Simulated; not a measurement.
**How far is PAW off for Sc$_{3}$InB?**

```
Sc In B
1.0
     4.56000    0.00000    0.00000
     0.00000    4.56000    0.00000
     0.00000    0.00000    4.56000
Sc In B
3 1 1
Direct
  0.00000 0.50000 0.50000
  0.50000 0.00000 0.50000
  0.50000 0.50000 0.00000
  0.00000 0.00000 0.00000
  0.50000 0.50000 0.50000
```

Atoms are numbered in the order listed.

The conventional cell has a = 4.560 Å, b = 4.560 Å, c = 4.560 Å, α = 90.00°, β = 90.00°, γ = 90.00°. Sc (atom 1) has 2 B at 2.28 Å as nearest neighbours. In (atom 4) is surrounded by 12 Sc at 3.22 Å. Around B (atom 5) lie 6 Sc at 2.28 Å.

The cell comes from COD entry 1511189, which wasn't checked; take it as a given geometry.

Spin polarisation is left out, and whether a magnetic state lies lower isn't shown here.

No spin–orbit coupling, which matters for the heavy atoms here.

Levels of theory: DFT, PBE, PAW with the program's default frozen-core files, scalar-relativistic; DFT, PBE, all-electron PAW with datasets made for the crystal, scalar-relativistic; DFT, PBE, all-electron LAPW, scalar-relativistic.

For PAW: a Γ-centred 6×6×6 k mesh, Fermi–Dirac smearing of 0.03 eV, cutoff 420 eV, no spin polarisation. The crystal-made all-electron datasets (AE datasets) take a cutoff of 260 eV at this cell. LAPW targets a basis error of 1 meV/atom. The runs share mesh, smearing and spin set-up. Plane-wave (PAW) pressures include the program's estimate of the Pulay term.

Stress and pressure are positive in compression.

No spin–orbit coupling: at heavy atoms the gradients can be off by tens of per cent for that reason.

In a metal, gradients converge slowly with the k mesh: the values move by tens of per cent from one mesh to another, at times in sign, so only the comparison on one mesh counts.

Levels count from the Fermi level.

| quantity | PAW | AE datasets | LAPW |
| --- | --- | --- | --- |
| pressure (GPa) | 7.68 | 7.70 | 7.70 |
| highest filled level at M (eV) | -0.184 | -0.184 | -0.184 |
| lowest empty level at M (eV) | 1.747 | 1.747 | 1.747 |
| highest filled level at Γ (eV) | -0.017 | -0.016 | -0.016 |
| lowest empty level at Γ (eV) | 0.042 | 0.042 | 0.042 |
| highest filled level at X (eV) | -0.153 | -0.152 | -0.153 |
| lowest empty level at X (eV) | 0.709 | 0.708 | 0.708 |
| field gradient Vzz at Sc1 (10²¹ V/m²) | ? | ? | – |

**Question.** Fill in "PAW" for the row "field gradient Vzz at Sc1 (10²¹ V/m²)".

**Answer.** -10.76.

**Question.** What belongs in the row "field gradient Vzz at Sc1 (10²¹ V/m²)", column "AE datasets"?

**Answer.** -11.04.

Timing: 3 timed runs behind this (inputs of 5 atoms) needed 13 to 19 s of wall time each, on 2 threads (processor not recorded). The program was a development build.
